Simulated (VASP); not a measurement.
Here is a VASP 6.6.1 calculation.

The input INCAR:

```
SYSTEM = Ta2H
PREC     = Accurate       ! precision mode
ENCUT    = 520            ! plane-wave cutoff, eV
EDIFF    = 1E-6           ! SCF threshold, eV
ISMEAR   = 0              ! smearing method
SIGMA    = 0.1            ! smearing width, eV
LREAL    = .False.        ! projectors in reciprocal space
LASPH    = .True.         ! aspherical terms in the spheres
NELM     = 100            ! most SCF steps
ALGO     = Fast           ! electronic algorithm
ISIF     = 2              ! what is computed and relaxed
LWAVE    = .False.        ! write WAVECAR
LCHARG   = .True.         ! write CHGCAR
GGA      = PS             ! functional
LELF     = .True.         ! ELF
LVHAR    = .True.       
NBANDS   = 18             ! bands
```

The input KPOINTS:

```
regular mesh
0
Gamma
  16 16 10
  0 0 0
```

Contents of POSCAR:

```
Ta2H
1.0
    1.6876076504     -2.3656457611      0.0000000000
    1.6876076504      2.3656457611      0.0000000000
    0.0000000000      0.0000000000      4.7580068962
Ta H
2 1
Direct
    0.0000000000      0.5000000000      0.2642713373
    0.5000000000      0.0000000000      0.7357286627
    0.0000000000      0.0000000000      0.0000000000
```

Potentials or basis: VASP PAW PBE potentials, release 64 (Ta_pv, H).

Command:

```bash
$ cat potpaw_PBE.64/Ta_pv/POTCAR potpaw_PBE.64/H/POTCAR > POTCAR
$ mpirun -np 1 vasp_std > vasp.out
```

Q: Estimate the largest force.

A: 0.015 eV/Å.

Q: Predict the pressure.

A: 0.2 GPa.

Forces on the atoms (eV/Å):
```
Ta   0.000  0.000  0.015
Ta   0.000  0.000 -0.015
H    0.000  0.000  0.000
```

Caveat: the PAW data sets were made with another functional, which shifts forces and pressure a little. Spin-orbit coupling is left out, which matters for the levels of Ta.

Time and hardware: the PBEsol single point behind this (3 atoms in its input) took 2.2 min of wall time on one MPI rank of Intel Xeon Platinum 8488C (Sapphire Rapids). The host was shared, so the time is rough.
